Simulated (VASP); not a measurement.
A run of VASP 6.6.1 is set up as follows.

INCAR

```
PREC = Accurate
ENCUT = 600
EDIFF = 1E-8
ISMEAR = 0
SIGMA = 0.02
LREAL = F
LASPH = T
NELM = 80
ALGO = Normal
ISIF = 2
LWAVE = F
LCHARG = F
GGA = CA
LEPSILON = T
IBRION = 8
NSW = 1
```

KPOINTS

```
regular mesh
0
Gamma
  4 4 4
```

File POSCAR:

```
Si2N2O
1.0
    4.4448572500     -2.7520553700      0.0000000000
    4.4448572500      2.7520553700      0.0000000000
    0.0000000000      0.0000000000      4.8586145200
Si N O
4 4 2
Direct
    0.0266830900      0.3275866500      0.2706999400
    0.9733169100      0.6724133500      0.7706999400
    0.3275866500      0.0266830900      0.7706999400
    0.6724133500      0.9733169100      0.2706999400
    0.0956375800      0.3428833800      0.6150161600
    0.9043624200      0.6571166200      0.1150161600
    0.3428833800      0.0956375800      0.1150161600
    0.6571166200      0.9043624200      0.6150161600
    0.7912793000      0.2087207000      0.2212888100
    0.2087207000      0.7912793000      0.7212888100
```

Potentials or basis: VASP PAW LDA potentials, release 64 (Si, N, O).

Run with:

```bash
$ cat potpaw_LDA.64/Si/POTCAR potpaw_LDA.64/N/POTCAR potpaw_LDA.64/O/POTCAR > POTCAR
$ mpirun -np 1 vasp_std > vasp.out
```

Task: Predict the electronic dielectric tensor (diagonal).

Result: 3.15, 3.41, 3.55.

Task: Predict the Born charges (mean of the diagonal).

Result: Si +3.32; N -2.33; O -1.98 e.

Task: Estimate the band gap on the k mesh.

Result: 4.92 eV, direct.

Task: Estimate the highest phonon frequency at Γ, LO-TO splitting left out.

Result: 1068 cm⁻¹.

Electronic dielectric tensor:
```
3.15 0.00 0.00
0.00 3.41 0.00
0.00 0.00 3.55
```

Run time: the VASP run behind this (10 atoms in its input) took 20 min on one MPI rank of Intel Xeon 6975P-C (Granite Rapids). The host was shared with other jobs.
